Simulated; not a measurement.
Notes on a calculation: MgCu2-type SrIr2

**What was measured.** “Strong-coupling superconductivity of SrIr2 and SrRh2: Phonon engineering of metallic Ir and Rh”, 2021, arxiv:2108.03692 reports, for a powder of SrIr2 at 300 K: lattice constant a 7.7932 ± 0.0001 Å.

The computed numbers are results of PBE, scalar-relativistic (no spin polarisation) in a plane-wave PAW code at 420 eV, 6×6×6 k-mesh, Gaussian smearing of 0.05 eV; PAW files: the program's generated set soft_2.

The compound is reported in the structure type of the start.

The first cell:

```
Sr Ir
1.0
     0.00000    3.93754    3.93754
     3.93754    0.00000    3.93754
     3.93754    3.93754    0.00000
Sr Ir
2 4
Direct
  0.75000 0.75000 0.75000
  0.50000 0.50000 0.50000
  0.12500 0.12500 0.12500
  0.62500 0.12500 0.12500
  0.12500 0.62500 0.12500
  0.12500 0.12500 0.62500
```

The first steps of the search for zero pressure:

```csv
run,level,k-mesh,kind,V (Å³/atom),P (GPa),gap on the mesh (eV)
1,PBE,6×6×6,fixed cell,20.35,-6.6,metal
```

**Question.** At which volume does PBE reach zero pressure?

**Answer.** 19.35 Å³/atom, about 4.9 % under the start.

The steps that followed:

```csv
run,level,k-mesh,kind,V (Å³/atom),P (GPa),E − E(final) (meV/atom),gap on the mesh (eV)
2,PBE,6×6×6,fixed cell,19.46,-0.8,0.3,metal
3,PBE,6×6×6,fixed cell,19.35,0.0,0.0,metal
```

Cell and atoms are those of this level's equilibrium.

The final structure (symmetry read at 0.01 Å). Symmetry: Fd-3m, No. 227, cubic system. Conventional cell: a = 7.744 Å, b = 7.744 Å, c = 7.744 Å, α = 90.00°, β = 90.00°, γ = 90.00°. Sr (site symmetry -43m) has 12 Ir at 3.21 Å and 4 Sr at 3.35 Å as nearest neighbours. Ir (site symmetry -3m) has 6 Ir at 2.74 Å as nearest neighbours. (Shells end 15 % past the nearest neighbour.)

```tsv
atom	site	symmetry	x	y	z
Sr	8a	-43m	0.2500	0.2500	0.2500
Ir	16d	.-3m	0.1250	0.6250	0.1250
```

- At the final geometry the gap, band path included, is zero (metallic).
- The equation of state gives B0 = 148 GPa and B0′ = 4.8.
- Against the elements' standard states, run alike and uncorrected, the formation energy is -0.26 eV/atom.

**Against experiment.** Against the measured lattice constant a of SrIr2, 7.7932 Å (300 K; powder; “Strong-coupling superconductivity of SrIr2 and SrRh2: Phonon engineering of metallic Ir and Rh”, 2021, arxiv:2108.03692), the calculated 7.744 Å is off by -0.6 %. The calculation is for a static lattice, without zero-point motion or thermal expansion.

These numbers lack spin–orbit coupling.

Cost: 11 of the runs behind this (PBE single point; inputs of 6 atoms) took 0.71 to 11 s of wall time each (median 0.91 s), on 4 threads of Intel Xeon 6975P-C (Granite Rapids). Launch command: `dft run input.yaml --threads 4 --pin off --max-ram 7168MiB --backend cpu --events-out ev --progress --plain --runs-dir out`. The hosts were shared with other jobs. The program was a development build.
